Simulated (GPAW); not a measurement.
Runs of GPAW 26.7.0 on Cl. Symmetry: Cmce, No. 64, orthorhombic system. Conventional cell: a = 6.290 Å, b = 4.500 Å, c = 8.210 Å, α = 90.00°, β = 90.00°, γ = 90.00°. Cl (site symmetry m) has 1 Cl at 2.02 Å as nearest neighbours. 

| task | level | potentials or basis | cell | k mesh | cutoff (eV) | maxiter | optimizer | fmax | max steps | convergence | gap on the mesh (eV) | pressure (GPa) | largest force (eV/Å) |
| --- | --- | --- | --- | --- | --- | --- | --- | --- | --- | --- | --- | --- | --- |
| relaxation of cell and atoms | PBEsol | PAW data sets generated in the run's folder for this functional, pw | relaxed | 5 × 5 × 2 | 600 | 150 | BFGS | 0.02 eV/Å | 60 | density=1e-05 forces=0.0001 | (c) | -0.1 | 0.02 |
| relaxation of cell and atoms | PBEsol | PAW data sets generated in the run's folder for this functional, pw | relaxed to 2 GPa | 5 × 5 × 2 | 600 | 150 | BFGS | 0.02 eV/Å | 60 | density=1e-05 forces=0.0001 | 1.96 | 2.0 | 0.02 |
| relaxation of cell and atoms | PBEsol | PAW data sets generated in the run's folder for this functional, pw | relaxed to 20 GPa | 5 × 5 × 2 | 600 | 150 | BFGS | 0.02 eV/Å | 60 | density=1e-05 forces=0.0001 | 1.64 | 20.0 | - |
| relaxation of cell and atoms | PBEsol | PAW data sets generated in the run's folder for this functional, pw | relaxed to 10 GPa | 5 × 5 × 2 | 600 | 150 | BFGS | 0.02 eV/Å | 60 | density=1e-05 forces=0.0001 | (b) | 10.0 | - |
| relaxation of cell and atoms | PBEsol | PAW data sets generated in the run's folder for this functional, pw | relaxed to 5 GPa | 5 × 5 × 2 | 600 | 150 | BFGS | 0.02 eV/Å | 60 | density=1e-05 forces=0.0001 | 1.87 | 5.0 | 0.01 |
| single point | LDA | the program's PAW data sets (release 1.2.1) made for this functional, pw | as given | 6 × 6 × 3 | 450 | 120 | - | - | - | default | (a) | -2.6 | 0.14 |

Alike in all rows: no spin polarisation; smearing fermi-dirac 0.05 eV.

Problem. Estimate the missing entries.

Solution. (a) 2.33; (b) 1.77; (c) 2.02.

Caveats: an odd mesh through Γ misses points on the zone boundary, where band edges often lie; the real-space grid changes only in steps as the cell moves (some runs); the cutoff is short for stress and forces, so pressures can be off by a GPa or more (some runs).

Wall-clock times with 4 atoms in the input: LDA single point, 24 s on one thread of Arm Neoverse V2; PBEsol cell relaxation (5 runs), 8.6 to 12 min each on one thread of Arm Neoverse V1. The times give a sense of scale, and aren't a controlled comparison. The hosts were shared with other jobs.
